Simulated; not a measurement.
MnGe:

```
Ge Mn
1.0
     4.72500    0.00000    0.00000
     0.00000    4.72500    0.00000
     0.00000    0.00000    4.72500
Ge Mn
4 4
Cartesian
  0.7448 0.7448 0.7448
  3.1073 1.6177 3.9802
  3.9802 3.1073 1.6177
  1.6177 3.9802 3.1073
  4.0771 4.0771 4.0771
  1.7146 3.0104 0.6479
  0.6479 1.7146 3.0104
  3.0104 0.6479 1.7146
```

The cell is a database's computed one.

A run of the program on this cell left the log below. Logs are shortened: lines on timing, memory, paths and dates and some standing lists are left out, and cuts for length are marked.

```text
Warning: RAYON_NUM_THREADS=4 ignored (pool sized by the plan → 4); use --threads N
Engine: dft, x86_64-unknown-linux-gnu
Pseudopotentials: kind: paw
Pseudopotential: Ge, paw, valence charge 14, recommended cutoff 420 eV (normal), Ge.paw
Pseudopotential: Mn, paw, valence charge 15, recommended cutoff 420 eV (normal), Mn.paw
Functional definition: SPW92
  exchange = slater_x
  correlation = pw_c
Crystal: 8 atoms, lattice volume = 105.489 Å³
[... 198 lines left out ...]
  k-point 1 ↑: bands = ["-60.9172", "-60.8992", "-60.8952", "-60.8934", "-30.1331", "-30.1243", "-30.1037", "-30.0885", "-30.0823", "-30.0616", "-30.0520", "-30.0496", "-30.0129", "-30.0115", "-30.0113", "-29.9894", "-6.7412", "-6.7364", "-6.7364", "-6.6996", "-6.6971", "-6.6932", "-6.6825", "-6.6740", "-6.6672", "-6.6593", "-6.6522", "-6.6452", "-6.6302", "-6.6257", "-6.6196", "-6.6056", "-6.6023", "-6.6004", "-6.5809", "-6.5778", "4.3974", "8.1955", "9.2871", "9.8661", "12.2802", "13.0240", "13.4965", "13.6704", "13.9264", "14.7679", "15.1616", "15.1816", "15.3294", "15.3993", "15.4508", "15.4705", "15.9547", "16.0456", "16.2881", "17.3176", "17.3721", "17.5387", "17.6104", "17.8344", "18.2111", "18.3541", "18.8736", "19.8372", "20.1322", "20.4686", "20.7165", "21.6626", "22.3121", "22.4097", "22.4471", "24.2400", "24.3386", "25.7634", "25.9088", "26.0757", "26.2860", "27.0030", "27.3085", "28.6771"]
  k-point 2 ↑: bands = ["-60.9140", "-60.9041", "-60.8942", "-60.8927", "-30.1398", "-30.1329", "-30.0984", "-30.0903", "-30.0797", "-30.0527", "-30.0445", "-30.0410", "-30.0165", "-30.0138", "-30.0128", "-29.9984", "-6.7409", "-6.7336", "-6.7326", "-6.7116", "-6.6983", "-6.6845", "-6.6836", "-6.6749", "-6.6605", "-6.6566", "-6.6554", "-6.6382", "-6.6363", "-6.6312", "-6.6199", "-6.6150", "-6.6104", "-6.6090", "-6.5696", "-6.5676", "4.9730", "7.0185", "9.6136", "10.2345", "12.0468", "13.0832", "13.1527", "13.3840", "14.2404", "14.5516", "15.2603", "15.2725", "15.4116", "15.4996", "15.5718", "15.6594", "15.8473", "16.1979", "16.3259", "16.9186", "17.2895", "17.4172", "17.6724", "17.8324", "18.0727", "18.1830", "19.4418", "19.5837", "19.8336", "20.0017", "20.9103", "22.0440", "22.6393", "22.7136", "23.2575", "23.7048", "24.0231", "24.8849", "25.3395", "26.2753", "27.2011", "27.7521", "28.0488", "29.4355"]
  k-point 23 ↓: bands = ["-59.8498", "-59.8498", "-59.8498", "-59.8498", "-29.1943", "-29.1943", "-29.1943", "-29.1943", "-29.0101", "-29.0101", "-29.0101", "-29.0101", "-28.9217", "-28.9217", "-28.9217", "-28.9217", "-6.7238", "-6.7238", "-6.7238", "-6.7238", "-6.7184", "-6.7184", "-6.7184", "-6.7184", "-6.6540", "-6.6540", "-6.6540", "-6.6540", "-6.6308", "-6.6308", "-6.6308", "-6.6308", "-6.6037", "-6.6037", "-6.6037", "-6.6037", "8.0487", "8.0487", "8.0487", "8.0487", "11.6372", "11.6372", "11.6372", "11.6372", "15.8883", "15.8883", "15.8883", "15.8883", "15.9630", "15.9630", "15.9630", "15.9630", "17.9046", "17.9046", "17.9046", "17.9046", "18.1040", "18.1040", "18.1040", "18.1040", "18.9868", "18.9868", "18.9868", "18.9868", "22.7539", "22.7539", "22.7539", "22.7539", "24.0573", "24.0573", "24.0573", "24.0573", "26.9249", "26.9249", "26.9249", "26.9249", "28.8856", "28.8856", "28.8856", "28.8856"]
--- Relaxed structure (6 steps of the walk, 5 accepted, 1 SCFs on fresh bases) ---
  F+E_penalty+E_count = -32229.33025769 eV   max|allowed force component| = 1.477e-4 eV/Å   (the final SCF, on the basis selected at the relaxed cell)
  cell:  # Å, volume = 96.7658 Å³
    - [4.591000511871856, 7.703719777548942e-34, -1.4123486258839727e-33]
    - [2.0543252740130515e-33, 4.591000511871856, 1.0271626370065257e-33]
    - [-1.2839532962581571e-33, 1.0271626370065257e-33, 4.591000511871856]
  atoms:
    - { symbol: Ge, position: [0.15715100772981744, 0.15715100772981744, 0.15715100772981744] }
    - { symbol: Ge, position: [0.6571510077298176, 0.3428489922701827, 0.8428489922701826] }
    - { symbol: Ge, position: [0.8428489922701826, 0.6571510077298176, 0.3428489922701827] }
    - { symbol: Ge, position: [0.3428489922701827, 0.8428489922701826, 0.6571510077298176] }
    - { symbol: Mn, position: [0.864378642004928, 0.864378642004928, 0.864378642004928] }
    - { symbol: Mn, position: [0.364378642004928, 0.6356213579950722, 0.13562135799507208] }
    - { symbol: Mn, position: [0.13562135799507208, 0.364378642004928, 0.6356213579950722] }
    - { symbol: Mn, position: [0.6356213579950722, 0.13562135799507208, 0.364378642004928] }
```

Task: Write the input and the command behind it.

Result: Relaxation of cell and atoms with LDA, collinear spin, ferromagnetic start. The files as run (others can give the same):

input.yaml
```yaml
crystal:
  lattice:
    - [4.72500306, 0.0, 0.0]
    - [0.0, 4.72500306, 0.0]
    - [0.0, 0.0, 4.72500306]
  atoms:
    - { symbol: Ge, position: [0.15763663, 0.15763663, 0.15763663] }
    - { symbol: Ge, position: [0.65763663, 0.34236337, 0.84236337] }
    - { symbol: Ge, position: [0.84236337, 0.65763663, 0.34236337] }
    - { symbol: Ge, position: [0.34236337, 0.84236337, 0.65763663] }
    - { symbol: Mn, position: [0.86288818, 0.86288818, 0.86288818], spin: 4.0 }
    - { symbol: Mn, position: [0.36288818, 0.63711182, 0.13711182], spin: 4.0 }
    - { symbol: Mn, position: [0.13711182, 0.36288818, 0.63711182], spin: 4.0 }
    - { symbol: Mn, position: [0.63711182, 0.13711182, 0.36288818], spin: 4.0 }
hamiltonian:
  xc: lda
  pseudopotentials: { kind: paw }
magnetization:
  spin_polarized: true
kpoints:
  mp_grid: { grid: [6, 6, 6] }
scf:
  occupations: { method: fermi_dirac, width: 0.05 }
output:
  forces: true
  stress: true
  eigenvalues: true
relax:
  f_tol: 0.01
  max_steps: 40
  cell: { stress_tol: 0.05 }
```

Potentials or basis: built-in PAW.
The run is started by
```bash
$ dft run input.yaml --threads 4 --pin off --max-ram 11264MiB --backend cpu --events-out ev --progress --plain --runs-dir out
```

Caveat: the plane-wave basis is chosen anew once the cell has moved, so the energies of steps on either side of that aren't comparable; the PAW data sets come from PBE, with cores solved anew for the run's functional, which leaves a small shift of forces and pressure.

The LDA cell relaxation behind this (8 atoms in its input) took 3 min on 4 threads of Intel Xeon at 2.5 GHz (Skylake/Cascade Lake), with a peak memory of 0.74 GiB. The host was shared, and the program was a development build.
